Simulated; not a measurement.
Rh₂O₃ — 17O NMR of the central transition

Cell: a Materials Project structure (computed, not necessarily an observed phase), atoms as given.

```cif
data_Rh2O3
_symmetry_space_group_name_H-M 'R-3c:H'
_symmetry_Int_Tables_number 167
_cell_length_a 5.1432
_cell_length_b 5.1432
_cell_length_c 13.8875
_cell_angle_alpha 90.000
_cell_angle_beta 90.000
_cell_angle_gamma 120.000
loop_
_atom_site_label
_atom_site_type_symbol
_atom_site_symmetry_multiplicity
_atom_site_Wyckoff_symbol
_atom_site_fract_x
_atom_site_fract_y
_atom_site_fract_z
Rh Rh 12 c 0.0000 0.0000 0.8492
O O 18 e 0.6332 0.6667 0.4167
```

One atom of each set is listed; the run and its k-mesh use a cell of 10 atoms with edges of 5.50, 5.50, 5.50 Å.

The numbers come from a DFT calculation (PBE, plane waves and PAW, scalar-relativistic, 420 eV cutoff, Γ-centred 6×6×6 k-points, Fermi–Dirac smearing 0.01 eV).

17O has I = 5/2 and Q = -25.58 mb (Pyykkö 2018); at 9.4 T its Larmor frequency is ν₀ = 54.3 MHz. Only the quadrupole interaction is simulated: positions count from each site's isotropic chemical shift, and J coupling is left out, as are shift anisotropy and dipolar coupling, which fast spinning averages.

**Question.** Give C_Q, η, the quadrupolar product P_Q = |C_Q|(1 + η²/3)^½, the second-order isotropic shift and the breadth of the pattern (fast magic-angle spinning) for each O site.

**Answer.** 

```
site          first shell  C_Q (MHz)     η  P_Q (MHz)  δ_QIS (ppm)  breadth (kHz)
   O  4 Rh at 2.04–2.07 Å       3.28  0.26       3.32        -22.5           2.78
```

δ_QIS = −(ν_Q²/30ν₀²)[I(I+1) − 3/4](1 + η²/3) × 10⁶ ppm with ν_Q = 3|C_Q|/[2I(2I−1)]; it falls as 1/B₀² in ppm, and the breadth as 1/B₀ in kHz.

At this cell the PBE pressure is 5 GPa, so with PBE the cell would grow if it were relaxed. The entry's cell may itself be off. Without spin–orbit coupling (the program notes it for Rh) the gradients can shift by some per cent, and by up to a factor of two, as the program warns.

The run behind this (10 atoms in its input) took 13 s on one thread of Arm Neoverse V2, with a peak memory of 0.49 GiB. Launch command: `dft run input.yaml --threads 1 --pin off --max-ram 3072MiB --backend cpu --events-out ev --progress --plain --runs-dir out`. The host was shared with other jobs. The program was a development build.
